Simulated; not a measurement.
**VN: no result**

We look at VN: a measured crystal structure (space group Fm-3m), with 2 atoms per cell. The computed pressure is over 10 GPa in size, so the cell is far from the computed equilibrium volume (the chosen U may not suit it). Source: COD entry 1557477; the sample's temperature and pressure aren't taken into account, and it need not be the stable phase.

These are results of DFT, PBE+U, PAW, plane waves, scalar-relativistic in a development build ahead of 0.2.0, not measurements.

```yaml
crystal:
  lattice:
    - [0.0, 2.0664, 2.0664]
    - [2.0664, 0.0, 2.0664]
    - [2.0664, 2.0664, 0.0]
  atoms:
    - { symbol: V, position: [0.5, 0.5, 0.5], spin: 2.0 }
    - { symbol: "N", position: [0.0, 0.0, 0.0] }
magnetization:
  spin_polarized: true
hamiltonian:
  xc: pbe
  pseudopotentials: { kind: paw }
  hubbard: { sites: [{ species: V, l: d, u_eff: 5.9 }] }
basis:
  ecutwfc: 420
kpoints:
  mp_grid: { grid: [9, 9, 9] }
scf:
  occupations: { method: fermi_dirac, width: 0.02 }
  lower_state_search: "off"
  algorithm: density_mixing
  max_iter: 60
  mixing: { algorithm: anderson, ndim: 1, beta: 0.05, preconditioner: none }
output:
  forces: true
  stress: true
```

The starting density is a sum of atomic densities.

A static U favours moments and orbital order; the result depends on U and need not be the measured state. With one magnetic atom in the cell its copies can only be parallel; orders in a larger cell may lie lower. Only one magnetic start was run, with no search, so the state need not be the lowest.

Command:
```sh
dft run input.yaml --threads 2 --pin off --max-ram 5120MiB --backend cpu --events-out ev --progress --plain --runs-dir out
```

Time: 2.8 s on 2 threads of Arm Neoverse V1 (shared host), peak memory 0.24 GiB.

```
SCF iter   1: F=—  HF=-3292.244318 eV  |F-HF|=—  |Δ(HF+E_count)|=         —  Δρ=6.22e-2 (↑4.43e-2 ↓6.22e-2)  dr2=1.67e0  dr2_m=1.36e-1  M=1.870 μB ∫|m|=2.147 μB  β_m=0.05  ethr=3.10e-3  ⟨swp⟩=4.1  Hψ=4172  notcnv=0
SCF iter   2: F=—  HF=-3292.170995 eV  |F-HF|=—  |Δ(HF+E_count)|=   7.33e-2  Δρ=5.49e-2 (↑3.47e-2 ↓5.49e-2)  dr2=1.06e0  dr2_m=1.24e-1  M=1.883 μB ∫|m|=2.192 μB  β_m=1.00  ethr=3.10e-3  ⟨swp⟩=1.4  Hψ=1566  notcnv=0  defer=5
SCF iter   3: F=—  HF=-3292.306206 eV  |F-HF|=—  |Δ(HF+E_count)|=   1.35e-1  Δρ=3.63e-2 (↑2.46e-2 ↓3.63e-2)  dr2=6.25e-1  dr2_m=1.74e-2  M=1.961 μB ∫|m|=2.389 μB  β_m=1.00  ethr=3.10e-3  ⟨swp⟩=2.0  Hψ=1231  notcnv=0  defer=5
SCF iter   4: F=—  HF=-3292.289260 eV  |F-HF|=—  |Δ(HF+E_count)|=   1.69e-2  Δρ=2.77e-2 (↑2.28e-2 ↓2.77e-2)  dr2=4.14e-1  dr2_m=4.25e-3  M=1.983 μB ∫|m|=2.468 μB  β_m=1.00  ethr=3.10e-3  ⟨swp⟩=1.0  Hψ=1213  notcnv=0  defer=5
SCF iter   5: F=—  HF=-3292.297249 eV  |F-HF|=—  |Δ(HF+E_count)|=   7.99e-3  Δρ=2.31e-2 (↑2.11e-2 ↓2.31e-2)  dr2=2.92e-1  dr2_m=1.38e-3  M=1.984 μB ∫|m|=2.497 μB  β_m=1.00  ethr=2.30e-3  ⟨swp⟩=1.0  Hψ=949  notcnv=0  defer=8
SCF iter   6: F=—  HF=-3292.320829 eV  |F-HF|=—  |Δ(HF+E_count)|=   2.36e-2  Δρ=2.02e-2 (↑1.96e-2 ↓2.02e-2)  dr2=2.15e-1  dr2_m=8.30e-4  M=1.984 μB ∫|m|=2.513 μB  β_m=1.00  ethr=1.62e-3  ⟨swp⟩=1.0  Hψ=941  notcnv=0  defer=17
SCF iter   7: F=—  HF=-3292.349725 eV  |F-HF|=—  |Δ(HF+E_count)|=   2.89e-2  Δρ=1.83e-2 (↑1.83e-2 ↓1.82e-2)  dr2=1.64e-1  dr2_m=6.62e-4  M=1.984 μB ∫|m|=2.524 μB  β_m=1.00  ethr=1.19e-3  ⟨swp⟩=1.0  Hψ=1086  notcnv=0  defer=26
[... 46 iterations left out ...]
SCF iter  54: F=—  HF=-3292.953732 eV  |F-HF|=—  |Δ(HF+E_count)|=   2.10e-3  Δρ=3.13e-3 (↑3.13e-3 ↓2.52e-3)  dr2=1.18e-3  dr2_m=2.40e-5  M=2.000 μB ∫|m|=2.578 μB  β_m=0.20  ethr=7.13e-6  ⟨swp⟩=1.0  Hψ=974  notcnv=0  defer=38
SCF iter  55: F=—  HF=-3292.955694 eV  |F-HF|=—  |Δ(HF+E_count)|=   1.96e-3  Δρ=3.02e-3 (↑3.02e-3 ↓2.43e-3)  dr2=1.08e-3  dr2_m=2.20e-5  M=2.000 μB ∫|m|=2.578 μB  β_m=0.20  ethr=6.55e-6  ⟨swp⟩=1.0  Hψ=966  notcnv=0  defer=38
SCF iter  56: F=—  HF=-3292.957524 eV  |F-HF|=—  |Δ(HF+E_count)|=   1.83e-3  Δρ=2.91e-3 (↑2.91e-3 ↓2.34e-3)  dr2=9.98e-4  dr2_m=2.02e-5  M=2.000 μB ∫|m|=2.578 μB  β_m=0.20  ethr=6.02e-6  ⟨swp⟩=1.0  Hψ=942  notcnv=0  defer=38
SCF iter  57: F=—  HF=-3292.959231 eV  |F-HF|=—  |Δ(HF+E_count)|=   1.71e-3  Δρ=2.81e-3 (↑2.81e-3 ↓2.26e-3)  dr2=9.19e-4  dr2_m=1.86e-5  M=2.000 μB ∫|m|=2.578 μB  β_m=0.20  ethr=5.54e-6  ⟨swp⟩=1.0  Hψ=942  notcnv=0  defer=38
SCF iter  58: F=—  HF=-3292.960823 eV  |F-HF|=—  |Δ(HF+E_count)|=   1.59e-3  Δρ=2.71e-3 (↑2.71e-3 ↓2.18e-3)  dr2=8.47e-4  dr2_m=1.72e-5  M=2.000 μB ∫|m|=2.578 μB  β_m=0.20  ethr=5.11e-6  ⟨swp⟩=1.0  Hψ=2218  notcnv=0
SCF iter  59: F=—  HF=-3292.962307 eV  |F-HF|=—  |Δ(HF+E_count)|=   1.48e-3  Δρ=2.61e-3 (↑2.61e-3 ↓2.10e-3)  dr2=7.81e-4  dr2_m=1.59e-5  M=2.000 μB ∫|m|=2.578 μB  β_m=0.20  ethr=4.71e-6  ⟨swp⟩=1.0  Hψ=2202  notcnv=0
SCF iter  60: F=—  HF=-3292.963692 eV  |F-HF|=—  |Δ(HF+E_count)|=   1.38e-3  Δρ=2.52e-3 (↑2.52e-3 ↓2.03e-3)  dr2=7.21e-4  dr2_m=1.47e-5  M=2.000 μB ∫|m|=2.578 μB  β_m=0.20  ethr=4.34e-6  ⟨swp⟩=1.0  Hψ=2254  notcnv=0
did not converge after 60 iterations: onsite_residual = 1.34e-2 (threshold 1.00e-7), under the density mixer `anderson` [...]
```

Task: What is the cause, and what cures it?

Result: The residual is still falling at the end, but too slowly: by 3.4 decades in 60 iterations (from 1.7e+00 to 7.2e-04 eV); the run has run out of iterations. The test that isn't met at the end is that of the on-site occupations (PAW one-centre and Hubbard) (residual 1.34e-2 eV). The setting at fault is “linear mixing, β 0.05, no preconditioner”: with the default settings (MSR1 mixing, preconditioner none) the same cell converges in 16 iterations, spin-polarised with opposed moments on main-group atoms, site moments V1 1.77, N2 -0.28 μB, total 2.00 μB per cell, no gap on the k-mesh. With simple mixing and a small β each step removes only a small part of the error. Changes that cure it: a switch to direct minimisation allowed after 20 iterations, with a limit of 60 (41 iterations). No help: β raised to 0.5 (cycles, last residual 1e+02 eV); iteration limit raised to 200 (still too slow, last residual 5e-08 eV); Kerker preconditioner added (still too slow, last residual 4e-03 eV).
